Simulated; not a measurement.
## TaNi₂: constraining the magnetisation

The cell (3 atoms) is TaNi₂ as an experimental structure (space group I4/mmm). The computed pressure is over 10 GPa in size, so the cell is far from the computed equilibrium volume. Source: COD entry 1522278; the sample's temperature and pressure aren't taken into account, and it need not be the stable phase.

```
CELL_PARAMETERS angstrom
-1.58000 1.58000 3.97500
1.58000 -1.58000 3.97500
1.58000 1.58000 -3.97500
ATOMIC_POSITIONS crystal
Ni 0.33300 0.33300 0.00000
Ni 0.66700 0.66700 0.00000
Ta 0.00000 0.00000 0.00000
```

Atoms are numbered from 1 in the order listed.

Theory: DFT, LDA, PAW, plane waves, scalar-relativistic (development build ahead of 0.2.0).

| Item | Value |
| --- | --- |
| Plane-wave cutoff | 420 eV |
| k-point mesh | 9×9×12 (Γ-centred) |
| Occupations | Fermi–Dirac smearing, 0.1 eV |

Site moments are integrals over atomic spheres and don't add up to the total.

The mesh has less symmetry than the lattice, which lowers the symmetry of the run.

The total moment of the cell is held fixed (separate Fermi levels for the two spins), shared at the start among the Ni atoms with one sign; no search for lower states follows. Energies are free energies per cell above the lowest run, the runs with a free moment included. Each row is one local solution, which need not be the lowest state at that M. The run at M = 0 starts without moments and gives the spin-unpolarised solution; a state with cancelling moments wasn't tried, and may lie lower. The program warns that the SCF threshold is loose for stress, so pressures can be off by 0.1 GPa or more.

The run at M = 1.20 μB took 19 s on 2 threads of Arm Neoverse V2, on a shared host, peak memory 0.68 GiB.

```tsv
fixed M (μB/cell)	F − F(lowest) (meV/cell)	moments of Ni1 Ni2 Ta3 (μB)	pressure (GPa)
0.00	0	0.00 0.00 0.00	-14.2
0.30	25	0.08 0.08 0.07	-14.1
0.60	96	0.17 0.17 0.13	-13.8
0.90	206	0.26 0.26 0.19	-13.3
1.20	355	0.36 0.36 0.25	-12.6
1.50	545	0.44 0.44 0.32	-11.7
1.80	772	0.53 0.53 0.39	-10.6
2.10	1033	0.62 0.62 0.46	-9.2
2.40	1321	0.70 0.70 0.54	-7.6
```

The lowest fixed-moment run is the one at M = 0.00 μB (0 meV). With the constraint released: “parallel moments scaled by 0.1, free total moment [Ni1 0.20, Ni2 0.20 μB]” ends at 0.00 μB, 0 meV; “parallel moments, free total moment [Ni1 2.00, Ni2 2.00 μB]” ends at 0.00 μB, 0 meV. The k-mesh has less symmetry than the lattice, and differences of a few meV aren't converged.
